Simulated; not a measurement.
# Cu2As (P4/nmm): reference runs

How does Cu2As come out in PBE? The cell is run as given and disturbed.

Everything below comes from runs of the program. Logs are shortened: lines on timing, memory, paths and dates and some standing lists are left out, and cuts for length are marked.

### Step 1. Starting point

The structure is tetragonal, space group P4/nmm (No. 129). The conventional cell has a = 3.788 Å, b = 3.788 Å, c = 5.942 Å, α = 90.00°, β = 90.00°, γ = 90.00°. Around As (site symmetry 4mm) lie 9 Cu at 2.41 to 2.68 Å. Cu (site symmetry 4mm) has 5 As at 2.41 to 2.68 Å and 4 Cu at 2.61 Å as nearest neighbours. Cu (site symmetry -4m2) has 4 As at 2.56 Å and 8 Cu at 2.61 to 2.68 Å as nearest neighbours.

### Step 2. Single point, PBE

File input.yaml:

```yaml
crystal:
  lattice:
    - [3.788, 0.0, 0.0]
    - [0.0, 3.788, 0.0]
    - [0.0, 0.0, 5.942]
  atoms:
    - { symbol: As, position: [0.5, 0.0, 0.291] }
    - { symbol: As, position: [0.0, 0.5, 0.709] }
    - { symbol: Cu, position: [0.5, 0.0, 0.697] }
    - { symbol: Cu, position: [0.0, 0.5, 0.303] }
    - { symbol: Cu, position: [0.5, 0.5, 0.0] }
    - { symbol: Cu, position: [0.0, 0.0, 0.0] }
hamiltonian:
  xc: pbe
  pseudopotentials: { kind: paw }
kpoints:
  mp_grid: { grid: [7, 7, 5] }
scf:
  occupations: { method: fermi_dirac, width: 0.05 }
output:
  forces: true
  stress: true
  eigenvalues: true
```

Potentials or basis: built-in PAW.

The run is started by

```bash
$ dft run input.yaml --threads 2 --pin off --max-ram 5120MiB --backend cpu --events-out ev --progress --plain --runs-dir out
```

The log of the run:

```text
Warning: RAYON_NUM_THREADS=2 ignored (pool sized by the plan → 2); use --threads N
Engine: dft, x86_64-unknown-linux-gnu
Pseudopotentials: kind: paw
Pseudopotential: As, paw, valence charge 15, recommended cutoff 420 eV (normal), As.paw
Pseudopotential: Cu, paw, valence charge 19, recommended cutoff 420 eV (normal), Cu.paw
Functional definition: PBE
  parameter kappa = 0.804
  parameter beta = 0.06672455060314922
  exchange = pbe_x(kappa = kappa, mu = beta*pi^2/3)
  correlation = pbe_c(beta = beta)
Crystal: 6 atoms, lattice volume = 85.261 Å³
Basis set: ecut = 420 eV, 1667 PW (Γ), exchange–correlation on 54×54×80 points (8 copies of the dense FFT grid, shifted against one another)
Bands: 64, of which v1, the nominal top of the filled ones, is band 53 counted from 1 (52 counted from 0)
Symmetry: 16 space group operations
Space group: P4/nmm (ITA 129), of the structure as read, at distance tolerance 4.4e-5 Å
k-points: 30 of 245
Non-local potential: As, projectors of the file, l = 0: 2, l = 1: 2, l = 2: 3, l = 3: 1
Non-local potential: Cu, projectors of the file, l = 0: 3, l = 1: 2, l = 2: 3, l = 3: 1
PAW form: soft (Blöchl's): semilocal exchange-correlation on the pseudo side does not see the compensation charge
PAW one-centre angular grid: As, 590 points (default); XC on 64 Gauss nodes
PAW one-centre angular grid: Cu, 590 points (default); XC on 64 Gauss nodes
Initial density: superposition of atomic densities (neutral atoms: chi_scale 0, normalization atom), corrected by the library's trained network
Initial wavefunctions: pseudopotential atomic-orbital guess
Functional: x = pbe(κ = 0.804, μ = 0.2195149727645171), c = pbe(β = 0.06672455060314922)
SCF iter   1: F=—  HF=-36212.816938 eV  |F-HF|=—  |Δ(HF+E_count)|=         —  Δρ=2.37e-3  dr2=2.83e-3  ethr=1.77e-3  ⟨swp⟩=5.6  Hψ=6141  notcnv=0  defer=40
preconditioner: auto → LDOS  [metal: Δε(μ)=0.094 eV  Ē_g=9.370 eV  σ=0.050 eV  W_gap=0.40  n_scr=36 (ndim 8)  ℏωp=29.6 eV  f_vac=0.010  D(μ)=2.61/eV (n_scr^D=20)  β→1.0]
SCF iter   2: F=—  HF=-36212.817234 eV  |F-HF|=—  |Δ(HF+E_count)|=   2.96e-4  Δρ=1.99e-3  dr2=1.94e-3  ethr=2.67e-6  ⟨swp⟩=2.1  Hψ=3895  notcnv=0  defer=71
SCF iter   3: F=—  HF=-36212.816951 eV  |F-HF|=—  |Δ(HF+E_count)|=   2.83e-4  Δρ=1.35e-3  dr2=9.03e-4  ethr=1.83e-6  ⟨swp⟩=2.0  Hψ=3423  notcnv=0  defer=71
SCF iter   4: F=—  HF=-36212.816752 eV  |F-HF|=—  |Δ(HF+E_count)|=   1.99e-4  Δρ=4.50e-4  dr2=1.17e-4  ethr=8.52e-7  ⟨swp⟩=2.0  Hψ=2404  notcnv=0  defer=71
SCF iter   5: F=—  HF=-36212.816731 eV  |F-HF|=—  |Δ(HF+E_count)|=   2.12e-5  Δρ=1.38e-4  dr2=9.47e-6  ethr=1.10e-7  ⟨swp⟩=2.0  Hψ=2453  notcnv=0  defer=71
SCF iter   6: F=—  HF=-36212.816670 eV  |F-HF|=—  |Δ(HF+E_count)|=   6.13e-5  Δρ=3.75e-5  dr2=1.03e-6  ethr=8.94e-9  ⟨swp⟩=2.0  Hψ=3181  notcnv=0  defer=71
SCF iter   7: F=—  HF=-36212.816670 eV  |F-HF|=—  |Δ(HF+E_count)|=   4.17e-8  Δρ=1.36e-5  dr2=1.30e-7  ethr=9.70e-10  ⟨swp⟩=1.9  Hψ=2043  notcnv=0  defer=71
SCF iter   8: F=-36212.816670 eV  HF=-36212.816670 eV  |F-HF|=2.55e-10  |Δ(HF+E_count)|=   1.09e-8  Δρ=1.80e-6  dr2=1.07e-9  ethr=9.43e-11  ⟨swp⟩=7.6  Hψ=6897  notcnv=0
SCF 1 converged in 8 iterations: F = -36212.816670 eV  dr2 = 1.07e-9
SCF converged after 8 iterations
Free energy (F): -36212.816670 eV
Harris-Foulkes:  -36212.816670 eV  (|F-HF|=2.55e-10)
Internal energy: -36212.795766 eV  (E = F + TS)
E sigma→0 (E₀):  -36212.806218 eV
Entropy (-TS):   -0.020904 eV (-3.484 meV/atom)
Fermi energy:    15.050089 eV
--- Per-component energies (eV) ---
  E_band       = -1928.432872
  E_kinetic    = 1405.874884
  E_local      = -21036.964643  (includes V_loc(G=0)·N_el)
  E_nonlocal   = 232.939793
  E_hartree    = 9727.522450
  E_xc         = -515.702074
  E_vxc        = -619.708753  (∫ρ·V_xc dr)
  E_paw        = -10334.148310  (= ΣΔE_a)
  E_vpaw       = -1365.615752  (= ΣTr[D̂ρ^β])
  E_aug_tail   = 0.001029  (compensation charges beyond the density's cutoff)
  E_ewald      = -15692.318895
  E_smearing   = -0.020904  (= −TS)
  E_closure    = -0.000000  (closes the sum)
  Σ components = -36212.816670   (vs F -36212.816670, Δ=0.00e0)
--- Forces (eV/Å), atoms counted from 1 ---
  atom   1  As     0.00000000     0.00000000    -0.17941508
  atom   2  As     0.00000000     0.00000000     0.17941508
  atom   3  Cu     0.00000000     0.00000000     0.15410331
  atom   4  Cu     0.00000000     0.00000000    -0.15410331
  atom   5  Cu     0.00000000     0.00000000    -0.00000000
  atom   6  Cu     0.00000000     0.00000000     0.00000000
  max |Σ_I F_I| component: 2.78e-17 eV/Å
--- Stress (GPa, compression-positive) ---
        1.521903       0.000000       0.000000
        0.000000       1.521903       0.000000
        0.000000       0.000000       1.530697
  P = ⅓ Tr σ = 1.5248 GPa (15.248 kbar)
--- Band table (eV; the first three rows and the last of 30) ---
  k-point 0: bands = ["-98.0411", "-98.0365", "-97.6837", "-97.6837", "-55.4606", "-55.4540", "-55.4113", "-55.4113", "-55.3815", "-55.3815", "-55.0862", "-55.0847", "-55.0607", "-55.0607", "-55.0606", "-55.0606", "-20.9385", "-20.9381", "-20.9373", "-20.9367", "-20.9135", "-20.9135", "-20.9108", "-20.9108", "-20.9093", "-20.9082", "1.6731", "3.5901", "8.0483", "10.2314", "10.4175", "10.4175", "10.8009", "10.9722", "11.1124", "11.5387", "11.5387", "11.6783", "11.8407", "12.0313", "12.0313", "12.1352", "12.1578", "12.4312", "12.4799", "12.6067", "12.6067", "12.6315", "12.7156", "12.7156", "12.8608", "14.1831", "15.7064", "15.9071", "15.9071", "17.5978", "19.1031", "20.3300", "20.3300", "20.9525", "22.1838", "23.7216", "23.7870", "24.5010"]
  k-point 1: bands = ["-98.0411", "-98.0365", "-97.6837", "-97.6837", "-55.4606", "-55.4540", "-55.4113", "-55.4113", "-55.3815", "-55.3815", "-55.0861", "-55.0848", "-55.0608", "-55.0608", "-55.0605", "-55.0605", "-20.9384", "-20.9381", "-20.9374", "-20.9367", "-20.9135", "-20.9135", "-20.9109", "-20.9109", "-20.9093", "-20.9082", "1.8055", "3.3306", "8.2641", "10.0639", "10.4254", "10.4254", "10.8053", "11.0220", "11.2822", "11.5905", "11.5905", "11.7019", "11.7667", "11.9266", "11.9266", "12.0652", "12.2231", "12.2669", "12.2669", "12.4582", "12.4757", "12.6557", "12.8608", "13.2622", "13.2622", "14.0045", "15.6128", "15.6128", "16.0463", "17.8284", "19.1842", "20.2495", "20.5546", "20.6233", "20.6233", "24.4692", "24.7543", "24.7543"]
  k-point 2: bands = ["-98.0411", "-98.0365", "-97.6837", "-97.6837", "-55.4606", "-55.4540", "-55.4113", "-55.4113", "-55.3815", "-55.3815", "-55.0858", "-55.0852", "-55.0609", "-55.0609", "-55.0604", "-55.0604", "-20.9383", "-20.9380", "-20.9375", "-20.9368", "-20.9134", "-20.9134", "-20.9109", "-20.9109", "-20.9093", "-20.9081", "2.1751", "2.7763", "8.7518", "9.5436", "10.4395", "10.4395", "10.8127", "11.1284", "11.6250", "11.6342", "11.6690", "11.6690", "11.7649", "11.8389", "11.8389", "12.0130", "12.0173", "12.0173", "12.2677", "12.4716", "12.6794", "12.6883", "12.8608", "13.6577", "13.9585", "13.9585", "14.9683", "14.9683", "16.6842", "17.7957", "18.9732", "19.4253", "19.9557", "21.1958", "21.1958", "24.1532", "24.1532", "24.1677"]
  k-point 29: bands = ["-98.0389", "-98.0387", "-97.6837", "-97.6837", "-55.4577", "-55.4573", "-55.4146", "-55.4131", "-55.3804", "-55.3789", "-55.0851", "-55.0851", "-55.0611", "-55.0611", "-55.0607", "-55.0606", "-20.9387", "-20.9387", "-20.9341", "-20.9341", "-20.9142", "-20.9140", "-20.9114", "-20.9113", "-20.9073", "-20.9072", "3.8632", "3.9220", "8.7187", "9.0170", "9.6180", "10.1061", "10.4087", "10.5556", "10.9552", "11.0523", "11.3060", "11.3153", "11.5722", "11.6229", "11.8663", "11.8838", "12.1701", "12.1723", "12.3610", "12.4549", "12.5691", "12.5865", "12.6104", "12.7202", "12.7890", "13.0832", "13.4367", "13.7572", "17.0646", "17.5411", "19.1262", "19.5457", "20.0943", "20.6315", "21.9330", "22.5764", "26.4454", "26.7331"]
```

Run time: 6.8 s. Hardware: 2 threads of Intel Xeon at 2.70GHz, shared host; peak memory 0.48 GiB.

What came out:

```
Free energy            : -36212.8167 eV
Pressure               : 1.5 GPa
Largest force          : 0.179 eV/Å
Band gap on the k mesh : none (metal or under the smearing width)
```

Forces on the atoms (eV/Å):
```
As   0.000  0.000 -0.179
As   0.000  0.000  0.179
Cu   0.000  0.000  0.154
Cu   0.000  0.000 -0.154
Cu   0.000  0.000  0.000
Cu   0.000  0.000  0.000
```

### Step 3. Single point, PBE (atoms moved at random, drawn with an rms of 0.05 Å)

File input.yaml:

```yaml
crystal:
  lattice:
    - [3.788, 0.0, 0.0]
    - [0.0, 3.788, 0.0]
    - [0.0, 0.0, 5.942]
  atoms:
    - { symbol: As, position: [0.511537, 0.016853, 0.289924] }
    - { symbol: As, position: [0.005574, 0.499984, 0.709016] }
    - { symbol: Cu, position: [0.501327, 0.000409, 0.697977] }
    - { symbol: Cu, position: [-0.002436, 0.488562, 0.307404] }
    - { symbol: Cu, position: [0.488995, 0.486137, 0.002027] }
    - { symbol: Cu, position: [-0.009865, -0.00718, -0.002745] }
hamiltonian:
  xc: pbe
  pseudopotentials: { kind: paw }
kpoints:
  mp_grid: { grid: [7, 7, 5] }
scf:
  occupations: { method: fermi_dirac, width: 0.05 }
output:
  forces: true
  stress: true
  eigenvalues: true
```

Potentials or basis: built-in PAW.

The run is started by

```bash
$ dft run input.yaml --threads 2 --pin off --max-ram 5120MiB --backend cpu --events-out ev --progress --plain --runs-dir out
```

The log of the run:

```text
Warning: RAYON_NUM_THREADS=2 ignored (pool sized by the plan → 2); use --threads N
[... 72 lines left out ...]
  k-point 2: bands = ["-98.0488", "-98.0400", "-97.7031", "-97.6815", "-55.4754", "-55.4610", "-55.4165", "-55.4125", "-55.3861", "-55.3833", "-55.1102", "-55.0825", "-55.0809", "-55.0721", "-55.0598", "-55.0597", "-20.9395", "-20.9391", "-20.9318", "-20.9313", "-20.9130", "-20.9124", "-20.9092", "-20.9056", "-20.9048", "-20.9004", "2.1636", "2.7626", "8.7442", "9.5370", "10.4186", "10.4352", "10.8122", "11.0984", "11.5726", "11.6029", "11.6493", "11.6772", "11.7270", "11.8415", "11.8721", "11.9823", "12.0176", "12.0559", "12.2626", "12.4670", "12.6445", "12.6958", "12.8550", "13.6703", "13.9750", "13.9837", "14.9579", "14.9729", "16.6703", "17.7972", "18.9949", "19.3790", "19.9262", "21.2294", "21.2689", "24.0624", "24.1510", "24.2699"]
  k-point 122: bands = ["-98.0482", "-98.0406", "-97.7031", "-97.6815", "-55.4742", "-55.4621", "-55.4122", "-55.4038", "-55.3942", "-55.3893", "-55.1099", "-55.0827", "-55.0806", "-55.0722", "-55.0600", "-55.0598", "-20.9396", "-20.9372", "-20.9324", "-20.9291", "-20.9135", "-20.9123", "-20.9083", "-20.9056", "-20.9053", "-20.8999", "3.1564", "3.6056", "8.2329", "8.5597", "9.9051", "10.3012", "10.5874", "10.6201", "11.0205", "11.0700", "11.2042", "11.3546", "11.6189", "11.7428", "11.8548", "11.9080", "12.1581", "12.1722", "12.2398", "12.3788", "12.5462", "12.5935", "12.7603", "12.9390", "13.6209", "14.1151", "14.6521", "15.1641", "17.5485", "18.1894", "19.4227", "19.8758", "20.7862", "20.9799", "21.7289", "22.5842", "23.7200", "24.4600"]
```

It took 30 s on 2 threads of Intel Xeon at 2.70GHz, shared host; peak memory 0.74 GiB.

Results:

- Free energy: -36212.7701 eV
- Pressure: 1.9 GPa
- Largest force: 0.512 eV/Å
- Band gap on the k mesh: none (metal or under the smearing width)

Forces in eV/Å, atoms in the order of the input:
```
As  -0.251 -0.445 -0.039
As  -0.129 -0.013  0.255
Cu  -0.023 -0.070  0.073
Cu   0.059  0.178 -0.312
Cu   0.148  0.364 -0.056
Cu   0.196 -0.015  0.079
```

Levels at points of the mesh, in eV from the Fermi level:
| k point | band 51 | band 52 | band 53 | band 54 | band 55 | band 56 |
| --- | --- | --- | --- | --- | --- | --- |
| (0.00, 0.00, 0.00) | -2.19 | -0.84 | 0.60 | 0.86 | 0.95 | 2.50 |
